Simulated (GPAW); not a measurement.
# WC (Qusongite) (P-6m2) in GPAW: a series of runs

One crystal, WC (Qusongite), is run at these levels: RPBE, revPBE+D4; tasks: relaxation of cell and atoms.

All numbers are computed with GPAW 26.7.0; they aren't measurements. Logs are shortened: lines on timing, memory, paths and dates and some standing lists are left out, and cuts for length are marked. The log counts tension as positive stress, the text compression.

### 1 The crystal as given

The structure is hexagonal, space group P-6m2 (No. 187). Conventional cell: a = 2.907 Å, b = 2.907 Å, c = 2.837 Å, α = 90.00°, β = 90.00°, γ = 120.00°. W (site symmetry -6m2) has 6 C at 2.20 Å as nearest neighbours. C (site symmetry -6m2) has 6 W at 2.20 Å as nearest neighbours.

### 2 Relaxation of cell and atoms, RPBE

Contents of run.py:

```python
from ase.filters import FrechetCellFilter
from ase.io import read, write
from ase.optimize import BFGS
from gpaw import GPAW, PW

atoms = read('POSCAR')

calc = GPAW(mode=PW(800),
            xc='RPBE',
            kpts={'size': (10, 10, 9), 'gamma': True},
            occupations={'name': 'fermi-dirac', 'width': 0.05},
            nbands=19,
            convergence={'density': 1e-05, 'forces': 0.0001},
            maxiter=150,
            txt='gpaw.txt')
atoms.calc = calc
opt = BFGS(FrechetCellFilter(atoms), trajectory='relax.traj', logfile='-')
done = opt.run(fmax=0.02, steps=40)
calc.write('gs.gpw')
write('result.traj', atoms)
print('Converged:', done)
print('Cell:', atoms.cell.cellpar().round(4))
print('Volume:', round(atoms.get_volume(), 4))
print(atoms.get_scaled_positions().round(5))
```

Contents of POSCAR:

```
WC
1.0
    2.9065000000      0.0000000000      0.0000000000
   -1.4532500000      2.5171028361      0.0000000000
    0.0000000000      0.0000000000      2.8366000000
W C
1 1
Direct
    0.0000000000      0.0000000000      0.0000000000
    0.6666666667      0.3333333333      0.5000000000
```

Potentials or basis: the program's PAW data sets (release 1.2.1) made for this functional, pw.

Launch:

```bash
$ OMP_NUM_THREADS=1 python run.py
```

gpaw.txt:

```text
__  _  _
 | _ |_)|_||  |
 |__||  | ||/\| - 26.7.0

Input parameters:
  mode=PW(ecut=800.0),
  convergence={'density': 1e-05, 'forces': 0.0001},
  kpts=MonkhorstPack(size=(10, 10, 9), gamma=True),
  maxiter=150,
  nbands=19,
  occupations=Occupations(name='fermi-dirac', width=0.05),
  xc=XC(name='RPBE')

Diagonalizing LCAO Hamiltonian
Converting LCAO to pw mode

           C

       W

Atoms  # Å, Bohr magnetons
|   | symbol |        x |        y |        z |    initial magnetic moments |
|---|--------|----------|----------|----------|-----------------------------|
| 0 |      W | 0.000000 | 0.000000 | 0.000000 | ( 0.0000,  0.0000,  0.0000) |
| 1 |      C | 1.453250 | 0.839034 | 1.418300 | ( 0.0000,  0.0000,  0.0000) |

Unit cell  # Å
| periodic |         x |        y |        z |  lengths |     angles |
|----------|-----------|----------|----------|----------|------------|
|      yes |  2.906500 | 0.000000 | 0.000000 | 2.906500 |  90.000000 |
|      yes | -1.453250 | 2.517103 | 0.000000 | 2.906500 |  90.000000 |
|      yes |  0.000000 | 0.000000 | 2.836600 | 2.836600 | 120.000000 |

Number of symmetries: 12
Symmetry operations  # r_c * U_cc + t_c -> r_c
|    | kind |            matrix            |
|----|------|------------------------------|
|  0 |  σ   |  1, 1, 0,  0,-1, 0,  0, 0, 1 |
|  1 |  C2  |  1, 1, 0,  0,-1, 0,  0, 0,-1 |
|  2 |  E   |  1, 0, 0,  0, 1, 0,  0, 0, 1 |
|  3 |  σ   |  1, 0, 0,  0, 1, 0,  0, 0,-1 |
|  4 |  C3  |  0, 1, 0, -1,-1, 0,  0, 0, 1 |
|  5 |  S3  |  0, 1, 0, -1,-1, 0,  0, 0,-1 |
|  6 |  σ   |  0,-1, 0, -1, 0, 0,  0, 0, 1 |
|  7 |  C2  |  0,-1, 0, -1, 0, 0,  0, 0,-1 |
|  8 |  σ   | -1, 0, 0,  1, 1, 0,  0, 0, 1 |
[... 191 lines left out ...]
No gap
No difference between direct/indirect transitions

Stress tensor  # eV/Ang^3
|         x |         y |         z |
|-----------|-----------|-----------|
| -0.065538 |  0.000000 |  0.000000 |
|  0.000000 | -0.065538 |  0.000000 |
|  0.000000 |  0.000000 | -0.066376 |

Forces  # eV/Ang
|        x |        y |       z |
|----------|----------|---------|
|  0.00000 | -0.00000 | 0.00000 |  # W    0
| -0.00000 | -0.00000 | 0.00000 |  # C    1

Interpolating wave functions to new cell

           C

       W

Atoms  # Å, Bohr magnetons
|   | symbol |        x |         y |        z |    initial magnetic moments |
|---|--------|----------|-----------|----------|-----------------------------|
| 0 |      W | 0.000000 | -0.000000 | 0.000000 | ( 0.0000,  0.0000,  0.0000) |
| 1 |      C | 1.460326 |  0.843120 | 1.425295 | ( 0.0000,  0.0000,  0.0000) |

Unit cell  # Å
| periodic |         x |         y |        z |  lengths |     angles |
|----------|-----------|-----------|----------|----------|------------|
|      yes |  2.920652 | -0.000000 | 0.000000 | 2.920652 |  90.000000 |
|      yes | -1.460326 |  2.529359 | 0.000000 | 2.920652 |  90.000000 |
|      yes |  0.000000 |  0.000000 | 2.850589 | 2.850589 | 120.000000 |

Number of symmetries: 12
Symmetry operations  # r_c * U_cc + t_c -> r_c
|    | kind |            matrix            |
|----|------|------------------------------|
|  0 |  σ   |  1, 1, 0,  0,-1, 0,  0, 0, 1 |
|  1 |  C2  |  1, 1, 0,  0,-1, 0,  0, 0,-1 |
|  2 |  E   |  1, 0, 0,  0, 1, 0,  0, 0, 1 |
|  3 |  σ   |  1, 0, 0,  0, 1, 0,  0, 0,-1 |
|  4 |  C3  |  0, 1, 0, -1,-1, 0,  0, 0, 1 |
|  5 |  S3  |  0, 1, 0, -1,-1, 0,  0, 0,-1 |
|  6 |  σ   |  0,-1, 0, -1, 0, 0,  0, 0, 1 |
|  7 |  C2  |  0,-1, 0, -1, 0, 0,  0, 0,-1 |
|  8 |  σ   | -1, 0, 0,  1, 1, 0,  0, 0, 1 |
[... 190 lines left out ...]
No gap
No difference between direct/indirect transitions

Stress tensor  # eV/Ang^3
|         x |         y |         z |
|-----------|-----------|-----------|
| -0.030206 |  0.000000 |  0.000000 |
| -0.000000 | -0.030206 |  0.000000 |
|  0.000000 |  0.000000 | -0.025002 |

Forces  # eV/Ang
|       x |       y |       z |
|---------|---------|---------|
| 0.00000 | 0.00000 | 0.00000 |  # W    0
| 0.00000 | 0.00000 | 0.00000 |  # C    1
[... 7 lines left out ...]
Atoms  # Å, Bohr magnetons
|   | symbol |        x |         y |         z |    initial magnetic moments |
|---|--------|----------|-----------|-----------|-----------------------------|
| 0 |      W | 0.000000 | -0.000000 | -0.000000 | ( 0.0000,  0.0000,  0.0000) |
| 1 |      C | 1.466286 |  0.846560 |  1.430114 | ( 0.0000,  0.0000,  0.0000) |

Unit cell  # Å
| periodic |         x |         y |        z |  lengths |     angles |
|----------|-----------|-----------|----------|----------|------------|
|      yes |  2.932571 | -0.000000 | 0.000000 | 2.932571 |  90.000000 |
|      yes | -1.466286 |  2.539681 | 0.000000 | 2.932571 |  90.000000 |
|      yes |  0.000000 | -0.000000 | 2.860228 | 2.860228 | 120.000000 |

Number of symmetries: 12
Symmetry operations  # r_c * U_cc + t_c -> r_c
|    | kind |            matrix            |
|----|------|------------------------------|
|  0 |  σ   |  1, 1, 0,  0,-1, 0,  0, 0, 1 |
|  1 |  C2  |  1, 1, 0,  0,-1, 0,  0, 0,-1 |
|  2 |  E   |  1, 0, 0,  0, 1, 0,  0, 0, 1 |
|  3 |  σ   |  1, 0, 0,  0, 1, 0,  0, 0,-1 |
|  4 |  C3  |  0, 1, 0, -1,-1, 0,  0, 0, 1 |
|  5 |  S3  |  0, 1, 0, -1,-1, 0,  0, 0,-1 |
|  6 |  σ   |  0,-1, 0, -1, 0, 0,  0, 0, 1 |
|  7 |  C2  |  0,-1, 0, -1, 0, 0,  0, 0,-1 |
|  8 |  σ   | -1, 0, 0,  1, 1, 0,  0, 0, 1 |
[... 190 lines left out ...]
No gap
No difference between direct/indirect transitions

Stress tensor  # eV/Ang^3
|         x |         y |        z |
|-----------|-----------|----------|
| -0.003000 |  0.000000 | 0.000000 |
| -0.000000 | -0.003000 | 0.000000 |
|  0.000000 |  0.000000 | 0.003453 |

Forces  # eV/Ang
|       x |       y |       z |
|---------|---------|---------|
| 0.00000 | 0.00000 | 0.00000 |  # W    0
| 0.00000 | 0.00000 | 0.00000 |  # C    1
[... 7 lines left out ...]
Atoms  # Å, Bohr magnetons
|   | symbol |        x |         y |         z |    initial magnetic moments |
|---|--------|----------|-----------|-----------|-----------------------------|
| 0 |      W | 0.000000 | -0.000000 | -0.000000 | ( 0.0000,  0.0000,  0.0000) |
| 1 |      C | 1.466779 |  0.846845 |  1.429845 | ( 0.0000,  0.0000,  0.0000) |

Unit cell  # Å
| periodic |         x |         y |         z |  lengths |     angles |
|----------|-----------|-----------|-----------|----------|------------|
|      yes |  2.933558 | -0.000000 |  0.000000 | 2.933558 |  90.000000 |
|      yes | -1.466779 |  2.540536 | -0.000000 | 2.933558 |  90.000000 |
|      yes |  0.000000 |  0.000000 |  2.859690 | 2.859690 | 120.000000 |

Number of symmetries: 12
Symmetry operations  # r_c * U_cc + t_c -> r_c
|    | kind |            matrix            |
|----|------|------------------------------|
|  0 |  σ   |  1, 1, 0,  0,-1, 0,  0, 0, 1 |
|  1 |  C2  |  1, 1, 0,  0,-1, 0,  0, 0,-1 |
|  2 |  E   |  1, 0, 0,  0, 1, 0,  0, 0, 1 |
|  3 |  σ   |  1, 0, 0,  0, 1, 0,  0, 0,-1 |
|  4 |  C3  |  0, 1, 0, -1,-1, 0,  0, 0, 1 |
|  5 |  S3  |  0, 1, 0, -1,-1, 0,  0, 0,-1 |
|  6 |  σ   |  0,-1, 0, -1, 0, 0,  0, 0, 1 |
|  7 |  C2  |  0,-1, 0, -1, 0, 0,  0, 0,-1 |
|  8 |  σ   | -1, 0, 0,  1, 1, 0,  0, 0, 1 |
[... 188 lines left out ...]
No gap
No difference between direct/indirect transitions

Stress tensor  # eV/Ang^3
|         x |         y |        z |
|-----------|-----------|----------|
| -0.001286 |  0.000000 | 0.000000 |
|  0.000000 | -0.001286 | 0.000000 |
|  0.000000 |  0.000000 | 0.003046 |

Forces  # eV/Ang
|       x |       y |       z |
|---------|---------|---------|
| 0.00000 | 0.00000 | 0.00000 |  # W    0
| 0.00000 | 0.00000 | 0.00000 |  # C    1
[... 7 lines left out ...]
Atoms  # Å, Bohr magnetons
|   | symbol |        x |         y |         z |    initial magnetic moments |
|---|--------|----------|-----------|-----------|-----------------------------|
| 0 |      W | 0.000000 | -0.000000 | -0.000000 | ( 0.0000,  0.0000,  0.0000) |
| 1 |      C | 1.467304 |  0.847148 |  1.429094 | ( 0.0000,  0.0000,  0.0000) |

Unit cell  # Å
| periodic |         x |         y |         z |  lengths |     angles |
|----------|-----------|-----------|-----------|----------|------------|
|      yes |  2.934608 | -0.000000 |  0.000000 | 2.934608 |  90.000000 |
|      yes | -1.467304 |  2.541445 | -0.000000 | 2.934608 |  90.000000 |
|      yes |  0.000000 | -0.000000 |  2.858188 | 2.858188 | 120.000000 |

Number of symmetries: 12
Symmetry operations  # r_c * U_cc + t_c -> r_c
|    | kind |            matrix            |
|----|------|------------------------------|
|  0 |  σ   |  1, 1, 0,  0,-1, 0,  0, 0, 1 |
|  1 |  C2  |  1, 1, 0,  0,-1, 0,  0, 0,-1 |
|  2 |  E   |  1, 0, 0,  0, 1, 0,  0, 0, 1 |
|  3 |  σ   |  1, 0, 0,  0, 1, 0,  0, 0,-1 |
|  4 |  C3  |  0, 1, 0, -1,-1, 0,  0, 0, 1 |
|  5 |  S3  |  0, 1, 0, -1,-1, 0,  0, 0,-1 |
|  6 |  σ   |  0,-1, 0, -1, 0, 0,  0, 0, 1 |
|  7 |  C2  |  0,-1, 0, -1, 0, 0,  0, 0,-1 |
|  8 |  σ   | -1, 0, 0,  1, 1, 0,  0, 0, 1 |
[... 137 lines left out ...]
SCF iterations
|iter     | |      energy | eigst |  dens |force |
|---------|-|-------------|-------|-------|------|
|iter:   1| |  -20.079446 | -3.91 |       |      |
|iter:   2| |  -20.079443 | -7.07 | -3.42 |      |
|iter:   3| |  -20.079428c| -6.28 | -3.45 |      |
|iter:   4| |  -20.079429c| -7.96c| -4.21 |      |
|iter:   5| |  -20.079428c| -7.82c| -4.65 |      |
|iter:   6| |  -20.079429c| -8.02c| -4.93 |      |
|iter:   7| |  -20.079429c| -9.28c| -5.78c|      |
|iter:   8| |  -20.079429c|-10.03c| -6.21c|-16.18c|

Converged in 8 steps
Energy contributions relative to reference atoms: (reference = -439814.258887)

Energy contributions:
  Kinetic:          11.812997
  Coulomb:         -14.394263
  Zero:              0.088084
  External:          0.000000
  Xc:              -17.585293
  Entropy:          -0.001909
  Spinorbit:         0.000000
  ----------------------------
  Free energy:     -20.080383
  Extrapolated:    -20.079429
[... 26 lines left out ...]
No gap
No difference between direct/indirect transitions

Stress tensor  # eV/Ang^3
|        x |        y |        z |
|----------|----------|----------|
| 0.000207 | 0.000000 | 0.000000 |
| 0.000000 | 0.000207 | 0.000000 |
| 0.000000 | 0.000000 | 0.000725 |

Forces  # eV/Ang
|        x |        y |       z |
|----------|----------|---------|
| -0.00000 |  0.00000 | 0.00000 |  # W    0
|  0.00000 | -0.00000 | 0.00000 |  # C    1

# Writing to gs.gpw (mode='')
```

Run time: 79 s. Hardware: 1 thread of Arm Neoverse V1, shared host; peak memory 0.24 GiB.

Results:

```
Free energy                            : -20.0804 eV
Relaxed volume                         : 10.66 Å³/atom
Relaxed cell                           : a = 2.935 Å, b = 2.935 Å, c = 2.858 Å, α = 90.00°, β = 90.00°, γ = 120.00°
Space group after relaxing (to 0.05 Å) : P-6m2 (No. 187)
Energy gained by relaxing              : 9.4 meV/atom
Ionic steps                            : 5
Pressure after relaxing                : -0.1 GPa
Band gap on the k mesh                 : none (metal or under the smearing width)
```

Step by step:
```
step  energy change (eV)  largest force (eV/Å)  pressure (GPa)  volume (Å³)
   1              0.0000                0.0000           10.55        20.75
   2             -0.0148                0.0000            4.56        21.06
   3             -0.0187                0.0000            0.14        21.30
   4             -0.0187                0.0000           -0.03        21.31
   5             -0.0188                0.0000           -0.06        21.32
```

Final structure:
```
W C
1.0
     2.93461    0.00000    0.00000
    -1.46730    2.54145    0.00000
     0.00000    0.00000    2.85819
W C
1 1
Cartesian
  0.0000 0.0000 0.0000
  1.4673 0.8471 1.4291
```

Levels at points of the mesh, in eV from the Fermi level:
```tsv
k point	band 6	band 7	band 8	band 9	band 10	band 11	band 12	band 13
(0.00, 0.00, 0.00)	-4.15	-3.23	-3.23	0.10	3.11	3.11	5.49	5.49
(0.50, 0.50, 0.00)	-6.92	-3.47	-3.44	-0.48	2.27	4.35	4.68	6.72
```

Caveat: the real-space grid changes only in steps as the cell moves. Zero-point motion and thermal expansion aren't in these numbers.

### 3 Relaxation of cell and atoms, revPBE+D4, target pressure 20 GPa, at which the enthalpy is minimised

Contents of run.py:

```python
from ase.calculators.mixing import SumCalculator
from ase.filters import FrechetCellFilter
from ase.io import read, write
from ase.optimize import FIRE
from ase.units import GPa
from dftd4.ase import DFTD4
from gpaw import GPAW, PW

atoms = read('WC.xyz')

calc = GPAW(mode=PW(800),
            xc='revPBE',
            kpts={'size': (10, 10, 9), 'gamma': True},
            occupations={'name': 'fermi-dirac', 'width': 0.05},
            nbands=19,
            convergence={'density': 1e-05, 'forces': 0.0001},
            maxiter=150,
            txt='gpaw.txt')
atoms.calc = SumCalculator([calc, DFTD4(method='revpbe')])
opt = FIRE(FrechetCellFilter(atoms, scalar_pressure=20 * GPa), trajectory='relax.traj', logfile='-')
done = opt.run(fmax=0.02, steps=100)
calc.write('gs.gpw')
write('result.traj', atoms)
print('Converged:', done)
print('Cell:', atoms.cell.cellpar().round(4))
print('Volume:', round(atoms.get_volume(), 4))
print(atoms.get_scaled_positions().round(5))
```

Contents of WC.xyz:

```xyz
2
Lattice="2.9065000000 0.0000000000 0.0000000000 -1.4532500000 2.5171028361 0.0000000000 0.0000000000 0.0000000000 2.8366000000" Properties=species:S:1:pos:R:3 pbc="T T T"
W      0.0000000000      0.0000000000      0.0000000000
C      1.4532500001      0.8390342786      1.4183000000
```

Potentials or basis: the program's PAW data sets (release 1.2.1) made for this functional, pw.

Launch:

```bash
$ OMP_NUM_THREADS=1 python run.py
```

gpaw.txt:

```text
__  _  _
 | _ |_)|_||  |
 |__||  | ||/\| - 26.7.0

Input parameters:
  mode=PW(ecut=800.0),
  convergence={'density': 1e-05, 'forces': 0.0001},
  kpts=MonkhorstPack(size=(10, 10, 9), gamma=True),
  maxiter=150,
  nbands=19,
  occupations=Occupations(name='fermi-dirac', width=0.05),
  xc=XC(name='revPBE')

Diagonalizing LCAO Hamiltonian
Converting LCAO to pw mode

           C

       W

Atoms  # Å, Bohr magnetons
|   | symbol |        x |        y |        z |    initial magnetic moments |
|---|--------|----------|----------|----------|-----------------------------|
| 0 |      W | 0.000000 | 0.000000 | 0.000000 | ( 0.0000,  0.0000,  0.0000) |
| 1 |      C | 1.453250 | 0.839034 | 1.418300 | ( 0.0000,  0.0000,  0.0000) |

Unit cell  # Å
| periodic |         x |        y |        z |  lengths |     angles |
|----------|-----------|----------|----------|----------|------------|
|      yes |  2.906500 | 0.000000 | 0.000000 | 2.906500 |  90.000000 |
|      yes | -1.453250 | 2.517103 | 0.000000 | 2.906500 |  90.000000 |
|      yes |  0.000000 | 0.000000 | 2.836600 | 2.836600 | 120.000000 |

Number of symmetries: 12
Symmetry operations  # r_c * U_cc + t_c -> r_c
|    | kind |            matrix            |
|----|------|------------------------------|
|  0 |  σ   |  1, 1, 0,  0,-1, 0,  0, 0, 1 |
|  1 |  C2  |  1, 1, 0,  0,-1, 0,  0, 0,-1 |
|  2 |  E   |  1, 0, 0,  0, 1, 0,  0, 0, 1 |
|  3 |  σ   |  1, 0, 0,  0, 1, 0,  0, 0,-1 |
|  4 |  C3  |  0, 1, 0, -1,-1, 0,  0, 0, 1 |
|  5 |  S3  |  0, 1, 0, -1,-1, 0,  0, 0,-1 |
|  6 |  σ   |  0,-1, 0, -1, 0, 0,  0, 0, 1 |
|  7 |  C2  |  0,-1, 0, -1, 0, 0,  0, 0,-1 |
|  8 |  σ   | -1, 0, 0,  1, 1, 0,  0, 0, 1 |
|  9 |  C2  | -1, 0, 0,  1, 1, 0,  0, 0,-1 |
| 10 |  C3  | -1,-1, 0,  1, 0, 0,  0, 0, 1 |
| 11 |  S3  | -1,-1, 0,  1, 0, 0,  0, 0,-1 |

BZ-sampling:
  Number of BZ points: 900
  Number of IBZ points: 70
[... 194 lines left out ...]
Forces  # eV/Ang
|        x |       y |       z |
|----------|---------|---------|
|  0.00000 | 0.00000 | 0.00000 |  # W    0
| -0.00000 | 0.00000 | 0.00000 |  # C    1

Diagonalizing LCAO Hamiltonian
Converting LCAO to pw mode

           C

       W

Atoms  # Å, Bohr magnetons
|   | symbol |         x |        y |        z |    initial magnetic moments |
|---|--------|-----------|----------|----------|-----------------------------|
| 0 |      W | -0.000000 | 0.000000 | 0.000000 | ( 0.0000,  0.0000,  0.0000) |
| 1 |      C |  1.442227 | 0.832670 | 1.407595 | ( 0.0000,  0.0000,  0.0000) |
[... 3174 lines left out ...]
Forces  # eV/Ang
|        x |        y |       z |
|----------|----------|---------|
| -0.00000 |  0.00000 | 0.00000 |  # W    0
|  0.00000 | -0.00000 | 0.00000 |  # C    1

# Writing to gs.gpw (mode='')
```

stdout:

```text
Step          Energy          fmax
FIRE:    0      -19.283920        1.522762
FIRE:    1      -19.338338        0.922066
FIRE:    2      -19.363753        0.315838
FIRE:    3      -19.364058        0.284295
FIRE:    4      -19.364541        0.224618
FIRE:    5      -19.365019        0.143333
FIRE:    6      -19.365298        0.049168
FIRE:    7      -19.365334        0.052702
FIRE:    8      -19.365336        0.051306
FIRE:    9      -19.365343        0.048586
FIRE:   10      -19.365346        0.044563
FIRE:   11      -19.365358        0.039383
FIRE:   12      -19.365368        0.033175
FIRE:   13      -19.365376        0.026094
FIRE:   14      -19.365370        0.018318
Converged: True
Cell: [  2.8515   2.8515   2.7947  90.      90.     120.    ]
Volume: 19.6795
[[1.      0.      0.     ]
 [0.66667 0.33333 0.5    ]]
```

Wall time 6.9 min (1 thread of Arm Neoverse V1, shared host); peak memory 0.52 GiB.

Results:

```yaml
Free_energy: -21.8229 eV
Relaxed_volume: 9.84 Å³/atom
Relaxed_cell: a = 2.852 Å, b = 2.852 Å, c = 2.795 Å, α = 90.00°, β = 90.00°, γ = 120.00°
Space_group_after_relaxing_to_0.05_Å: P-6m2 (No. 187)
Energy_change_on_relaxing_the_enthalpy_is_what_falls: +26.2 meV/atom
Ionic_steps: 15
Pressure_after_relaxing: 19.7 GPa
Band_gap_on_the_k_mesh: none (metal or under the smearing width)
Dispersion_energy_per_atom: -0.856 eV
```

The path:
```tsv
step	energy change (eV)	largest force (eV/Å)	pressure (GPa)	volume (Å³)
1	0.0000	0.0000	-3.47	20.75
2	0.0040	0.0000	5.95	20.28
3	0.0685	0.0000	22.81	19.56
4	0.0666	0.0000	22.48	19.58
5	0.0631	0.0000	21.85	19.60
6	0.0587	0.0000	21.01	19.63
7	0.0539	0.0000	20.06	19.67
8	0.0497	0.0000	19.18	19.70
9	0.0498	0.0000	19.21	19.70
10	0.0500	0.0000	19.25	19.70
11	0.0503	0.0000	19.32	19.70
12	0.0508	0.0000	19.40	19.69
13	0.0513	0.0000	19.50	19.69
14	0.0518	0.0000	19.62	19.68
15	0.0525	0.0000	19.75	19.68
```

Final structure:
```yaml
crystal:
  lattice:
    - [2.85152, 0.00000, 0.00000]
    - [-1.42576, 2.46949, 0.00000]
    - [0.00000, 0.00000, 2.79467]
  atoms:
    - { symbol: W, position: [0.00000, 0.00000, 0.00000] }
    - { symbol: C, position: [0.66667, 0.33333, 0.50000] }
```

Levels at points of the mesh, in eV from the Fermi level:
| k point | band 7 | band 8 | band 9 | band 10 | band 11 | band 12 |
| --- | --- | --- | --- | --- | --- | --- |
| (0.00, 0.00, 0.00) | -3.51 | -3.51 | 0.07 | 3.49 | 3.49 | 5.93 |
| (0.50, 0.00, 0.00) | -3.88 | -3.81 | -0.45 | 2.50 | 4.91 | 5.31 |
| (0.50, 0.50, 0.00) | -3.88 | -3.81 | -0.45 | 2.50 | 4.91 | 5.31 |

Caveat: the real-space grid changes only in steps as the cell moves; pairwise dispersion overbinds metals, which lowers pressure and volume. Spin-orbit coupling is left out, which matters for the levels of W.
